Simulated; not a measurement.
CaO2H2 (started from an entry of an open crystallographic database) with hydrogen sites as listed, relaxed with r2SCAN+rVV10. The symmetry is P-3m1 (No. 164, trigonal); conventional cell a = 3.568 Å, c = 4.763 Å, 10.50 Å³ an atom. Ca is surrounded by 6 O at 2.36 Å; H is surrounded by 1 O at 0.96 Å; O is surrounded by 1 H at 0.96 Å and 3 Ca at 2.36 Å.

The axes x, y and z are those of this cell:
```
Ca H O
1.0
     3.56766    0.00000    0.00000
    -1.78383    3.08969    0.00000
     0.00000    0.00000    4.76290
Ca H O
1 2 2
Direct
  0.00000 0.00000 0.00000
  0.33333 0.66667 0.55747
  0.66667 0.33333 0.44253
  0.33333 0.66667 0.75977
  0.66667 0.33333 0.24023
```

Unstrained: The PBE gap is direct at Γ: 4.400 eV. The r2SCAN gap is direct at Γ: 5.003 eV. The HSE06 gap is direct at Γ: 6.132 eV. Meshes: PBE 12×12×6, r2SCAN 12×12×6, HSE06 6×6×4. Strains are changes of length per length. After each strain the atoms were relaxed again with r2SCAN+rVV10 within the symmetry that the strain leaves, so tilts or polar shifts that break it weren't tested; points keep the names that they have in the unstrained zone. Spin-unpolarised throughout; all numbers are computed.

(1) Estimate what isotropic -2.18 % on every length does to the gap.

(2) Apply uniaxial +3.83 % along y, other directions held. How far does the gap move, against the unstrained cell?

(3) For epitaxial -2.69 % in the xy plane, how far does the free direction move, and what happens to the gap?

(4) Order the strained cells by their HSE06 gap, smallest first.
A. uniaxial +3.83 % along y, other directions held
B. epitaxial -2.69 % in the xy plane
C. isotropic -2.18 % on every length

Results:

(1) PBE: the gap goes from 4.400 to 4.699 eV (+0.299 eV). r2SCAN: the gap goes from 5.003 to 5.326 eV (+0.323 eV). HSE06: the gap goes from 6.132 to 6.457 eV (+0.325 eV).

(2) PBE: the gap goes from 4.400 to 4.161 eV (-0.239 eV). r2SCAN: the gap goes from 5.003 to 4.747 eV (-0.256 eV). HSE06: the gap goes from 6.132 to 5.873 eV (-0.259 eV).

(3) The normal strain at zero normal stress is +1.59 %, 0.59 of the in-plane strain with the sign turned. PBE: the gap goes from 4.400 to 4.610 eV (+0.210 eV). r2SCAN: the gap goes from 5.003 to 5.235 eV (+0.232 eV). HSE06: the gap goes from 6.132 to 6.366 eV (+0.234 eV).

(4) A (5.87 eV), B (6.37 eV), C (6.46 eV).

The meshes of the hybrids are coarse, so their gaps aren't converged to the digits shown.

Wall-clock times with 5 atoms in the input: PBE single point (4 runs), 1.7 to 5 s each; r2SCAN single point (4 runs), 3.6 to 9.2 s each; HSE06 single point (4 runs), 21 to 42 s each. They ran on 4 threads of Arm Neoverse V1. Launch command: `dft run input.yaml --threads 4 --pin off --max-ram 4608MiB --backend cpu --events-out ev --progress --plain --runs-dir out`. Each time covers all that its run computed. The hosts were shared, and the program was a development build.
